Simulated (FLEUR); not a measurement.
# TiRh (P4/mmm) in FLEUR: a series of runs

One crystal, TiRh, is run at these levels: SCAN; tasks: band structure, equation of state.

All numbers are computed with FLEUR MaX-R8.1 (later development tree); they aren't measurements. Logs are shortened: lines on timing, memory, paths and dates and some standing lists are left out, and cuts for length are marked.

**1. Starting point**

It takes space group P4/mmm (No. 123, tetragonal). Conventional cell: a = 2.988 Å, b = 2.988 Å, c = 3.350 Å, α = 90.00°, β = 90.00°, γ = 90.00°. Rh (site symmetry 4/mmm) is surrounded by 8 Ti at 2.70 Å and 4 Rh at 2.99 Å. Ti (site symmetry 4/mmm) is surrounded by 8 Rh at 2.70 Å and 4 Ti at 2.99 Å.

**2. Band structure, SCAN**

inp.xml reads:

```xml
<?xml version="1.0" encoding="UTF-8" standalone="no"?>
<fleurInput fleurInputVersion="0.39">
   <comment>
      TiRh                                                                                                
   </comment>
   <calculationSetup>
      <cutoffs Kmax="4.52" Gmax="14.0" GmaxXC="14.0" numbands="0"/>
      <scfLoop itmax="80" minDistance="0.0001" maxIterBroyd="30" imix="Anderson" alpha="0.05" precondParam="0.0" spinf="2.0" sdNocoIR="T"/>
      <coreElectrons ctail="F" frcor="F" kcrel="0" coretail_lmax="0"/>
      <xcFunctional name="LibXC" relativisticCorrections="F">
         <LibXCName exchange="mgga_x_scan" correlation="mgga_c_scan"/>
         <AuxGGA exchange="117" correlation="130"/>
      </xcFunctional>
      <magnetism jspins="1"/>
      <soc l_soc="F" theta="0.0" phi="0.0" spav="F"/>
      <expertModes spex="0" secvar="F"/>
      <geometryOptimization l_f="F" forcealpha="1.0" forcemix="BFGS" epsdisp="0.00001" epsforce="0.00001"/>
      <ldaU l_linMix="F" mixParam="0.05" spinf="1.0"/>
   </calculationSetup>
   <cell>
      <bzIntegration valenceElectrons="29.0" mode="hist" fermiSmearingEnergy="0.00183747">
         <kPointListSelection listName="default-1"/>
         <!-- k-points included here -->
         <xi:include xmlns:xi="http://www.w3.org/2001/XInclude" href="kpts.xml"> </xi:include>
      </bzIntegration>
      <!-- symmetry operations included here -->
[... 35 lines left out ...]
         </electronConfig>
         <energyParameters s="4" p="4" d="3" f="4"/>
         <lo type="SCLO" l="0" n="3" eDeriv="0"/>
         <lo type="SCLO" l="1" n="3" eDeriv="0"/>
         <lo type="SCLO" l="1" n="3" eDeriv="1"/>
         <lo type="SCLO" l="2" n="3" eDeriv="2"/>
         <lo type="SCLO" l="3" n="4" eDeriv="2"/>
      </species>
   </atomSpecies>
   <atomGroups>
      <atomGroup species="Rhodium (Rh)">
         <relPos label="                   1">.0000000000 .0000000000 .0000000000</relPos>
         <force calculate="T" relaxXYZ="TTT"/>
      </atomGroup>
      <atomGroup species="Titanium (Ti)">
         <relPos label="                   2">1.000/2.000 1.000/2.000 1.000/2.000</relPos>
         <force calculate="T" relaxXYZ="TTT"/>
      </atomGroup>
   </atomGroups>
   <output dos="F" band="F" slice="F">
      <checks vchk="F" cdinf="F"/>
      <bandDOS minEnergy="-.5*Htr" maxEnergy="0.5*Htr" sigma="0.015" storeEVData="T"/>
      <vacuumDOS vacdos="F" integ="F" star="F" nstars="0" locx1="0.0" locy1="0.0" locx2="0.0" locy2="0.0" nstm="0" tworkf="0.0"/>
      <unfoldingBand unfoldBand="F" supercellX="1" supercellY="1" supercellZ="1"/>
      <plotting iplot="0" polar="F">
         <plot TwoD="T" vec1="  1.0  0.0  0.0" vec2="  0.0  1.0  0.0" vec3="  0.0  0.0  1.0" zero="  0.0  0.0  0.0" file="plot"/>
      </plotting>
      <chargeDensitySlicing numkpt="0" minEigenval="0.0" maxEigenval="0.0" nnne="0" pallst="F"/>
      <specialOutput eonly="F"/>
      <moessbauerParams electricFieldGradient="T" isomerShift="T" coreHyperfine="T" valenceHyperfine="T"/>
      <magneticCircularDichroism mcd="F" energyLo="-10.0" energyUp="0.0"/>
   </output>
  <!-- We include the file relax.xml here to enable relaxations (see documentation) -->
  <xi:include xmlns:xi="http://www.w3.org/2001/XInclude" href="relax.xml"> <xi:fallback/> </xi:include>
</fleurInput>
```

crystal.txt reads:

```
TiRh
&input cartesian=F /
2.9880000000  0.0000000000  0.0000000000
0.0000000000  2.9880000000  0.0000000000
0.0000000000  0.0000000000  3.3500000000
1.8897261246
1.0 1.0 1.0

2
45 0.0000000000  0.0000000000  0.0000000000
22 0.5000000000  0.5000000000  0.5000000000

&kpt div1=9 div2=9 div3=8 gamma=T /
```

inp.xml (bands) reads:

```
<?xml version="1.0" encoding="UTF-8" standalone="no"?>
<fleurInput fleurInputVersion="0.39">
   <comment>
      TiRh                                                                                                
   </comment>
   <calculationSetup>
      <cutoffs Kmax="4.52" Gmax="14.0" GmaxXC="14.0" numbands="0"/>
      <scfLoop itmax="80" minDistance="0.0001" maxIterBroyd="30" imix="Anderson" alpha="0.05" precondParam="0.0" spinf="2.0" sdNocoIR="T"/>
      <coreElectrons ctail="F" frcor="F" kcrel="0" coretail_lmax="0"/>
      <xcFunctional name="LibXC" relativisticCorrections="F">
         <LibXCName exchange="mgga_x_scan" correlation="mgga_c_scan"/>
         <AuxGGA exchange="117" correlation="130"/>
      </xcFunctional>
      <magnetism jspins="1"/>
      <soc l_soc="F" theta="0.0" phi="0.0" spav="F"/>
      <expertModes spex="0" secvar="F"/>
      <geometryOptimization l_f="F" forcealpha="1.0" forcemix="BFGS" epsdisp="0.00001" epsforce="0.00001"/>
      <ldaU l_linMix="F" mixParam="0.05" spinf="1.0"/>
   </calculationSetup>
   <cell>
      <bzIntegration valenceElectrons="29.0" mode="hist" fermiSmearingEnergy="0.00183747">
         <kPointListSelection listName="path-1"/>
         <!-- k-points included here -->
         <xi:include xmlns:xi="http://www.w3.org/2001/XInclude" href="kpts.xml"> </xi:include>
      </bzIntegration>
      <!-- symmetry operations included here -->
[... 36 lines left out ...]
         <energyParameters s="4" p="4" d="3" f="4"/>
         <lo type="SCLO" l="0" n="3" eDeriv="0"/>
         <lo type="SCLO" l="1" n="3" eDeriv="0"/>
         <lo type="SCLO" l="1" n="3" eDeriv="1"/>
         <lo type="SCLO" l="2" n="3" eDeriv="2"/>
         <lo type="SCLO" l="3" n="4" eDeriv="2"/>
      </species>
   </atomSpecies>
   <atomGroups>
      <atomGroup species="Rhodium (Rh)">
         <relPos label="                   1">.0000000000 .0000000000 .0000000000</relPos>
         <force calculate="T" relaxXYZ="TTT"/>
      </atomGroup>
      <atomGroup species="Titanium (Ti)">
         <relPos label="                   2">1.000/2.000 1.000/2.000 1.000/2.000</relPos>
         <force calculate="T" relaxXYZ="TTT"/>
      </atomGroup>
   </atomGroups>
   <output dos="F" band="T" slice="F">
      <checks vchk="F" cdinf="F"/>
      <bandDOS minEnergy="-.5*Htr" maxEnergy="0.5*Htr" sigma="0.015" storeEVData="T"/>
      <vacuumDOS vacdos="F" integ="F" star="F" nstars="0" locx1="0.0" locy1="0.0" locx2="0.0" locy2="0.0" nstm="0" tworkf="0.0"/>
      <unfoldingBand unfoldBand="F" supercellX="1" supercellY="1" supercellZ="1"/>
      <plotting iplot="0" polar="F">
         <plot TwoD="T" vec1="  1.0  0.0  0.0" vec2="  0.0  1.0  0.0" vec3="  0.0  0.0  1.0" zero="  0.0  0.0  0.0" file="plot"/>
      </plotting>
      <chargeDensitySlicing numkpt="0" minEigenval="0.0" maxEigenval="0.0" nnne="0" pallst="F"/>
      <specialOutput eonly="F"/>
      <moessbauerParams electricFieldGradient="T" isomerShift="T" coreHyperfine="T" valenceHyperfine="T"/>
      <magneticCircularDichroism mcd="F" energyLo="-10.0" energyUp="0.0"/>
   </output>
  <!-- We include the file relax.xml here to enable relaxations (see documentation) -->
  <xi:include xmlns:xi="http://www.w3.org/2001/XInclude" href="relax.xml"> <xi:fallback/> </xi:include>
</fleurInput>
```

Potentials or basis: all-electron, FLAPW.

Run with:

```console
$ inpgen -f crystal.txt -profile fastHighL
$ # inp.xml edited to the form shown
$ fleur_MPI
$ fleur_MPI   # second run, on inp.xml (bands)
```

Output:

```text
Welcome to FLEUR        (www.flapw.de)
      MaX-Release 8.1          (www.max-centre.eu)
 func_ids         267         263         267         263
 MetaGGA potential functional detected - V_tau will be computed
 Auxiliary Potential for radial basis: exchange=         117  correlation=         130
The functional 'SCAN exchange of Sun, Ruzsinszky, and Perdew' is an exchange functional, it belongs to the 'MGGA' family and is defined in the reference(s):
[1] J. Sun, A. Ruzsinszky, and J. P. Perdew.,  Phys. Rev. Lett. 115, 036402 (2015)
The functional 'SCAN correlation of Sun, Ruzsinszky, and Perdew' is a correlation functional, it belongs to the 'MGGA' family and is defined in the reference(s):
[1] J. Sun, A. Ruzsinszky, and J. P. Perdew.,  Phys. Rev. Lett. 115, 036402 (2015)
 Using same functional for VXC and EXC

 ========== k-point set info ==========
 Selected k-point list: default-1
 k-point list type: mesh
 9 x 9 x 8
 Number of k points: 75

 ------------Calculation Setup---------------------------
 Number of MPI-tasks      :            1
 Number of PE/node        :            1
 Number of OMP-threads    :            1
 Most efficient MPI parallelization for:
           1           3           5          15          25          75
 Additional eigenvalue parallelization possible
 Number of basis functions:          402
 Approximate size of matrices (H+S) per k-point:         0.002 GB
 --------------------------------------------------------
The functional 'Hammer, Hansen, and Norskov' is an exchange functional, it belongs to the 'GGA' family and is defined in the reference(s):
[1] B. Hammer, L. B. Hansen, and J. K. Nørskov.,  Phys. Rev. B 59, 7413 (1999)
The functional 'Perdew, Burke & Ernzerhof' is a correlation functional, it belongs to the 'GGA' family and is defined in the reference(s):
[1] J. P. Perdew, K. Burke, and M. Ernzerhof.,  Phys. Rev. Lett. 77, 3865 (1996)
[2] J. P. Perdew, K. Burke, and M. Ernzerhof.,  Phys. Rev. Lett. 78, 1396 (1997)
 Using same functional for VXC and EXC
 Using auxiliary GGA potential for the first iteration of MetaGGA calculation.
 Reset of history
 Reset of history
 Iteration:     1   Distance:      31.06519587 me/bohr^3
The functional 'Hammer, Hansen, and Norskov' is an exchange functional, it belongs to the 'GGA' family and is defined in the reference(s):
[1] B. Hammer, L. B. Hansen, and J. K. Nørskov.,  Phys. Rev. B 59, 7413 (1999)
The functional 'Perdew, Burke & Ernzerhof' is a correlation functional, it belongs to the 'GGA' family and is defined in the reference(s):
[1] J. P. Perdew, K. Burke, and M. Ernzerhof.,  Phys. Rev. Lett. 77, 3865 (1996)
[2] J. P. Perdew, K. Burke, and M. Ernzerhof.,  Phys. Rev. Lett. 78, 1396 (1997)
 Using same functional for VXC and EXC
 Iteration:     2   Distance:      27.42259074 me/bohr^3
The functional 'Hammer, Hansen, and Norskov' is an exchange functional, it belongs to the 'GGA' family and is defined in the reference(s):
[1] B. Hammer, L. B. Hansen, and J. K. Nørskov.,  Phys. Rev. B 59, 7413 (1999)
The functional 'Perdew, Burke & Ernzerhof' is a correlation functional, it belongs to the 'GGA' family and is defined in the reference(s):
[1] J. P. Perdew, K. Burke, and M. Ernzerhof.,  Phys. Rev. Lett. 77, 3865 (1996)
[2] J. P. Perdew, K. Burke, and M. Ernzerhof.,  Phys. Rev. Lett. 78, 1396 (1997)
 Using same functional for VXC and EXC
 Iteration:     3   Distance:      25.77597044 me/bohr^3
The functional 'Hammer, Hansen, and Norskov' is an exchange functional, it belongs to the 'GGA' family and is defined in the reference(s):
[1] B. Hammer, L. B. Hansen, and J. K. Nørskov.,  Phys. Rev. B 59, 7413 (1999)
The functional 'Perdew, Burke & Ernzerhof' is a correlation functional, it belongs to the 'GGA' family and is defined in the reference(s):
[1] J. P. Perdew, K. Burke, and M. Ernzerhof.,  Phys. Rev. Lett. 77, 3865 (1996)
[2] J. P. Perdew, K. Burke, and M. Ernzerhof.,  Phys. Rev. Lett. 78, 1396 (1997)
 Using same functional for VXC and EXC
 Iteration:     4   Distance:      10.91274150 me/bohr^3
The functional 'Hammer, Hansen, and Norskov' is an exchange functional, it belongs to the 'GGA' family and is defined in the reference(s):
[1] B. Hammer, L. B. Hansen, and J. K. Nørskov.,  Phys. Rev. B 59, 7413 (1999)
The functional 'Perdew, Burke & Ernzerhof' is a correlation functional, it belongs to the 'GGA' family and is defined in the reference(s):
[1] J. P. Perdew, K. Burke, and M. Ernzerhof.,  Phys. Rev. Lett. 77, 3865 (1996)
[2] J. P. Perdew, K. Burke, and M. Ernzerhof.,  Phys. Rev. Lett. 78, 1396 (1997)
 Using same functional for VXC and EXC
 Iteration:     5   Distance:       7.03695068 me/bohr^3
The functional 'Hammer, Hansen, and Norskov' is an exchange functional, it belongs to the 'GGA' family and is defined in the reference(s):
[1] B. Hammer, L. B. Hansen, and J. K. Nørskov.,  Phys. Rev. B 59, 7413 (1999)
The functional 'Perdew, Burke & Ernzerhof' is a correlation functional, it belongs to the 'GGA' family and is defined in the reference(s):
[1] J. P. Perdew, K. Burke, and M. Ernzerhof.,  Phys. Rev. Lett. 77, 3865 (1996)
[2] J. P. Perdew, K. Burke, and M. Ernzerhof.,  Phys. Rev. Lett. 78, 1396 (1997)
 Using same functional for VXC and EXC
 Iteration:     6   Distance:       2.26654478 me/bohr^3
The functional 'Hammer, Hansen, and Norskov' is an exchange functional, it belongs to the 'GGA' family and is defined in the reference(s):
[1] B. Hammer, L. B. Hansen, and J. K. Nørskov.,  Phys. Rev. B 59, 7413 (1999)
The functional 'Perdew, Burke & Ernzerhof' is a correlation functional, it belongs to the 'GGA' family and is defined in the reference(s):
[1] J. P. Perdew, K. Burke, and M. Ernzerhof.,  Phys. Rev. Lett. 77, 3865 (1996)
[2] J. P. Perdew, K. Burke, and M. Ernzerhof.,  Phys. Rev. Lett. 78, 1396 (1997)
 Using same functional for VXC and EXC
[... 47 lines left out ...]
[2] J. P. Perdew, K. Burke, and M. Ernzerhof.,  Phys. Rev. Lett. 78, 1396 (1997)
 Using same functional for VXC and EXC
 Iteration:    14   Distance:       0.00845009 me/bohr^3
The functional 'Hammer, Hansen, and Norskov' is an exchange functional, it belongs to the 'GGA' family and is defined in the reference(s):
[1] B. Hammer, L. B. Hansen, and J. K. Nørskov.,  Phys. Rev. B 59, 7413 (1999)
The functional 'Perdew, Burke & Ernzerhof' is a correlation functional, it belongs to the 'GGA' family and is defined in the reference(s):
[1] J. P. Perdew, K. Burke, and M. Ernzerhof.,  Phys. Rev. Lett. 77, 3865 (1996)
[2] J. P. Perdew, K. Burke, and M. Ernzerhof.,  Phys. Rev. Lett. 78, 1396 (1997)
 Using same functional for VXC and EXC
 Iteration:    15   Distance:       0.00372278 me/bohr^3
The functional 'Hammer, Hansen, and Norskov' is an exchange functional, it belongs to the 'GGA' family and is defined in the reference(s):
[1] B. Hammer, L. B. Hansen, and J. K. Nørskov.,  Phys. Rev. B 59, 7413 (1999)
The functional 'Perdew, Burke & Ernzerhof' is a correlation functional, it belongs to the 'GGA' family and is defined in the reference(s):
[1] J. P. Perdew, K. Burke, and M. Ernzerhof.,  Phys. Rev. Lett. 77, 3865 (1996)
[2] J. P. Perdew, K. Burke, and M. Ernzerhof.,  Phys. Rev. Lett. 78, 1396 (1997)
 Using same functional for VXC and EXC
 Iteration:    16   Distance:       0.00031363 me/bohr^3
The functional 'Hammer, Hansen, and Norskov' is an exchange functional, it belongs to the 'GGA' family and is defined in the reference(s):
[1] B. Hammer, L. B. Hansen, and J. K. Nørskov.,  Phys. Rev. B 59, 7413 (1999)
The functional 'Perdew, Burke & Ernzerhof' is a correlation functional, it belongs to the 'GGA' family and is defined in the reference(s):
[1] J. P. Perdew, K. Burke, and M. Ernzerhof.,  Phys. Rev. Lett. 77, 3865 (1996)
[2] J. P. Perdew, K. Burke, and M. Ernzerhof.,  Phys. Rev. Lett. 78, 1396 (1997)
 Using same functional for VXC and EXC
 Iteration:    17   Distance:       0.00039046 me/bohr^3
The functional 'Hammer, Hansen, and Norskov' is an exchange functional, it belongs to the 'GGA' family and is defined in the reference(s):
[1] B. Hammer, L. B. Hansen, and J. K. Nørskov.,  Phys. Rev. B 59, 7413 (1999)
The functional 'Perdew, Burke & Ernzerhof' is a correlation functional, it belongs to the 'GGA' family and is defined in the reference(s):
[1] J. P. Perdew, K. Burke, and M. Ernzerhof.,  Phys. Rev. Lett. 77, 3865 (1996)
[2] J. P. Perdew, K. Burke, and M. Ernzerhof.,  Phys. Rev. Lett. 78, 1396 (1997)
 Using same functional for VXC and EXC
 Iteration:    18   Distance:       0.00004538 me/bohr^3

 ********************************************************************
 Run finished successfully
 Stop message:
   all done
 ********************************************************************
```

It took 86 s on 1 thread of Arm Neoverse V2, shared host; peak memory 0.09 GiB.

What came out:

```
Free energy                                           : -153470.1674 eV
Band gap along the path                               : none (metal or under the smearing width)
Valence electrons inside the program's atomic spheres : Rh 16.12; Ti 9.79 (radii Rh 2.55, Ti 2.17 bohr)
```

Levels at the corners of the path, in eV from the Fermi level:
| point | band 11 | band 12 | band 13 | band 14 | band 15 | band 16 | band 17 | band 18 | band 19 | band 20 |
| --- | --- | --- | --- | --- | --- | --- | --- | --- | --- | --- |
| Γ | -5.32 | -2.60 | -2.60 | -1.94 | 0.44 | 1.40 | 2.65 | 2.75 | 2.75 | 6.58 |
| X | -3.54 | -3.30 | -2.69 | -1.83 | -0.87 | -0.20 | 0.66 | 1.20 | 1.67 | 3.82 |
| M | -4.40 | -4.40 | -0.37 | 0.75 | 1.17 | 1.17 | 2.12 | 2.92 | 2.97 | 2.97 |
| Γ | -5.32 | -2.60 | -2.60 | -1.94 | 0.44 | 1.40 | 2.65 | 2.75 | 2.75 | 6.58 |
| Z | -4.19 | -2.47 | -2.47 | -1.54 | -1.22 | -0.56 | 0.82 | 0.82 | 2.02 | 2.46 |
| R | -3.52 | -3.35 | -1.35 | 0.16 | 0.24 | 0.27 | 0.90 | 2.63 | 2.76 | 2.90 |
| A | -4.19 | -2.22 | -1.71 | -1.71 | -1.00 | -0.34 | 2.44 | 2.95 | 8.71 | 9.19 |
| Z | -4.19 | -2.47 | -2.47 | -1.54 | -1.22 | -0.56 | 0.82 | 0.82 | 2.02 | 2.46 |
| X | -3.54 | -3.30 | -2.69 | -1.83 | -0.87 | -0.20 | 0.66 | 1.20 | 1.67 | 3.82 |
| R | -3.52 | -3.35 | -1.35 | 0.16 | 0.24 | 0.27 | 0.90 | 2.63 | 2.76 | 2.90 |
| M | -4.40 | -4.40 | -0.37 | 0.75 | 1.17 | 1.17 | 2.12 | 2.92 | 2.97 | 2.97 |
| A | -4.19 | -2.22 | -1.71 | -1.71 | -1.00 | -0.34 | 2.44 | 2.95 | 8.71 | 9.19 |

Core levels (eV from the Fermi level):
| atom | levels |
| --- | --- |
| 1 Rh | 1s1/2 -23024.5, 2s1/2 -3334.4, 2p1/2 -3086.5, 2p3/2 -2941.9, 3s1/2 -593.1, 3p1/2 -496.2, 3p3/2 -471.3, 3d3/2 -299.8, 3d5/2 -294.9 |
| 2 Ti | 1s1/2 -4864.3, 2s1/2 -532.7, 2p1/2 -443.6, 2p3/2 -437.9 |

Caveat: the meta-GGA is that of a development version, with a GGA for the radial functions and cores and without core tails.

**3. Equation of state, SCAN, 14.06 Å³/atom (volume scaled by 0.94)**

Changes to inp.xml since step 2:

```diff
@@ -6,3 +6,3 @@
    <calculationSetup>
-      <cutoffs Kmax="4.52" Gmax="14.0" GmaxXC="14.0" numbands="0"/>
+      <cutoffs Kmax="4.67" Gmax="14.5" GmaxXC="14.5" numbands="0"/>
       <scfLoop itmax="80" minDistance="0.0001" maxIterBroyd="30" imix="Anderson" alpha="0.05" precondParam="0.0" spinf="2.0" sdNocoIR="T"/>
@@ -27,3 +27,3 @@
       <xi:include xmlns:xi="http://www.w3.org/2001/XInclude" href="sym.xml"> </xi:include>
-      <bulkLattice scale="1.0">
+      <bulkLattice scale="0.9795861087">
          <bravaisMatrix>
@@ -37,3 +37,3 @@
       <species name="Rhodium (Rh)" element="Rh" atomicNumber="45">
-         <mtSphere radius="2.55" gridPoints="843" logIncrement="0.015"/>
+         <mtSphere radius="2.47" gridPoints="843" logIncrement="0.015"/>
          <atomicCutoffs lmax="10" lnonsphr="10"/>
@@ -54,3 +54,3 @@
       <species name="Titanium (Ti)" element="Ti" atomicNumber="22">
-         <mtSphere radius="2.17" gridPoints="717" logIncrement="0.017"/>
+         <mtSphere radius="2.1" gridPoints="717" logIncrement="0.017"/>
          <atomicCutoffs lmax="9" lnonsphr="9"/>
```

Potentials or basis: all-electron, FLAPW.

Run with:

```console
$ inpgen -f crystal.txt -profile fastHighL
$ # inp.xml edited to the form shown
$ fleur_MPI
```

Wall time 85 s (1 thread of Arm Neoverse V2, shared host); peak memory 0.09 GiB.

The run converged. Its results:

* Free energy: -153470.1583 eV
* Band gap on the k mesh: none (metal or under the smearing width)
* Valence electrons inside the program's atomic spheres: Rh 15.95; Ti 9.70 (radii Rh 2.47, Ti 2.1 bohr)

Caveat: the meta-GGA is that of a development version, with a GGA for the radial functions and cores and without core tails.

**4. Equation of state, SCAN, 14.36 Å³/atom (volume scaled by 0.96)**

Changes to inp.xml since step 3:

```diff
@@ -27,3 +27,3 @@
       <xi:include xmlns:xi="http://www.w3.org/2001/XInclude" href="sym.xml"> </xi:include>
-      <bulkLattice scale="0.9795861087">
+      <bulkLattice scale="0.9864848297">
          <bravaisMatrix>
```

Run with:

```console
$ inpgen -f crystal.txt -profile fastHighL
$ # inp.xml edited to the form shown
$ fleur_MPI
```

It took 87 s on 1 thread of Arm Neoverse V2, shared host; peak memory 0.09 GiB.

It converged, with:

```yaml
Free_energy: -153470.1797 eV
Band_gap_on_the_k_mesh: none (metal or under the smearing width)
Valence_electrons_inside_the_program's_atomic_spheres: Rh 15.91; Ti 9.68 (radii Rh 2.47, Ti 2.1 bohr)
```

Caveat: the meta-GGA is that of a development version, with a GGA for the radial functions and cores and without core tails.

(Part 1 of 2 ends here.)
